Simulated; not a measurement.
Geometry optimisation: input, command and trajectory.

```yaml
crystal:
  lattice:
    - [3.8741771814, 0.0, -0.0306260673]
    - [0.0, 3.8945104533, 0.0]
    - [-1.8865115278, 0.0, 6.5941253637]
  atoms:
    - { symbol: Ta, position: [0.6456676892, 0.0, 0.7914242666] }
    - { symbol: Ta, position: [0.3543323108, 0.0, 0.2085757334] }
    - { symbol: O, position: [0.649294126, 0.5, 0.7988981279] }
    - { symbol: O, position: [0.350705874, 0.5, 0.2011018721] }
    - { symbol: O, position: [0.1850583609, 0.0, 0.8702266289] }
    - { symbol: O, position: [0.8149416391, 0.0, 0.1297733711] }
    - { symbol: O, position: [0.5, 0.0, 0.5] }
basis:
  ecutwfc: 500
kpoints:
  mp_grid: { grid: [6, 6, 4] }
hamiltonian:
  xc: r2scan
scf:
  occupations: { method: gaussian, width: 0.02 }
output:
  forces: true
  stress: true
  eigenvalues: true
relax:
  adjacent_minimum: "off"
  f_tol: 0.008
  max_steps: 50
  cell: { stress_tol: 0.08, p_target: -3.0 }
```

```bash
dft run input.yaml --threads 2 --pin off --max-ram 5120MiB --backend cpu --events-out ev --progress --plain --runs-dir out
```

Theory: DFT r2SCAN, scalar-relativistic, plane waves, PAW.

Of 4 frames 4 are shown, positions in Å and forces in eV/Å; the SCF threshold varies from step to step. Steps run on the plane waves of an earlier cell, with a Pulay correction in the pressure. The basis is chosen afresh for the last frame, the zero of the energies, and at times for earlier ones too; energy and pressure step there, also at an unchanged geometry. The relaxation lowers the enthalpy F + PV at the target pressure, so the free energy itself can rise.

```xyz
7
Lattice="3.8742 0.0000 -0.0306 0.0000 3.8945 0.0000 -1.8865 0.0000 6.5941" Properties=species:S:1:pos:R:3:forces:R:3 pbc="T T T" step=1 free_energy_over_end_meV_per_atom=6.39 pressure_GPa=-6.42
Ta    1.0084    0.0000    5.1990   -0.0002    0.0000   -0.0612
Ta    0.9793    0.0000    1.3645    0.0002    0.0000    0.0612
O     1.0084    1.9473    5.2481    0.0001    0.0000   -0.0308
O     0.9793    1.9473    1.3154   -0.0001    0.0000    0.0308
O    -0.9247    0.0000    5.7327   -0.0002    0.0000    0.0244
O     2.9124    0.0000    0.8308    0.0002    0.0000   -0.0244
O     0.9938    0.0000    3.2818    0.0000    0.0000    0.0000
7
Lattice="3.8556 0.0000 -0.0304 0.0000 3.8677 0.0000 -1.8773 0.0000 6.5558" Properties=species:S:1:pos:R:3:forces:R:3 pbc="T T T" step=2 free_energy_over_end_meV_per_atom=-0.68 pressure_GPa=-2.47
Ta    1.0038    0.0000    5.1692    0.0000    0.0000   -0.0162
Ta    0.9746    0.0000    1.3562    0.0000    0.0000    0.0162
O     1.0037    1.9339    5.2161    0.0001    0.0000   -0.0008
O     0.9746    1.9339    1.3094   -0.0001    0.0000    0.0008
O    -0.9202    0.0000    5.7004    0.0004    0.0000   -0.0068
O     2.8985    0.0000    0.8251   -0.0004    0.0000    0.0068
O     0.9892    0.0000    3.2627    0.0000    0.0000    0.0000
7
Lattice="3.8575 0.0000 -0.0304 0.0000 3.8716 0.0000 -1.8782 0.0000 6.5617" Properties=species:S:1:pos:R:3:forces:R:3 pbc="T T T" step=3 free_energy_over_end_meV_per_atom=-0.10 pressure_GPa=-3.02
Ta    1.0043    0.0000    5.1732   -0.0002    0.0000   -0.0036
Ta    0.9750    0.0000    1.3582    0.0002    0.0000    0.0036
O     1.0043    1.9358    5.2197    0.0001    0.0000   -0.0030
O     0.9750    1.9358    1.3117   -0.0001    0.0000    0.0030
O    -0.9205    0.0000    5.7056   -0.0004    0.0000   -0.0036
O     2.8998    0.0000    0.8258    0.0004    0.0000    0.0036
O     0.9897    0.0000    3.2657    0.0000    0.0000    0.0000
7
Lattice="3.8575 0.0000 -0.0304 0.0000 3.8716 0.0000 -1.8782 0.0000 6.5617" Properties=species:S:1:pos:R:3:forces:R:3 pbc="T T T" step=4 free_energy_over_end_meV_per_atom=0.00 pressure_GPa=-3.01
Ta    1.0043    0.0000    5.1732   -0.0002    0.0000   -0.0035
Ta    0.9750    0.0000    1.3582    0.0002    0.0000    0.0035
O     1.0043    1.9358    5.2197    0.0001    0.0000   -0.0029
O     0.9750    1.9358    1.3117   -0.0001    0.0000    0.0029
O    -0.9205    0.0000    5.7056   -0.0004    0.0000   -0.0035
O     2.8998    0.0000    0.8258    0.0004    0.0000    0.0035
O     0.9897    0.0000    3.2657    0.0000    0.0000    0.0000
```

The run took 50 s on 2 threads of Arm Neoverse V2, with other jobs on the host, peak memory 0.68 GiB.

Spin–orbit coupling is left out, which can shift energies with elements as heavy as these.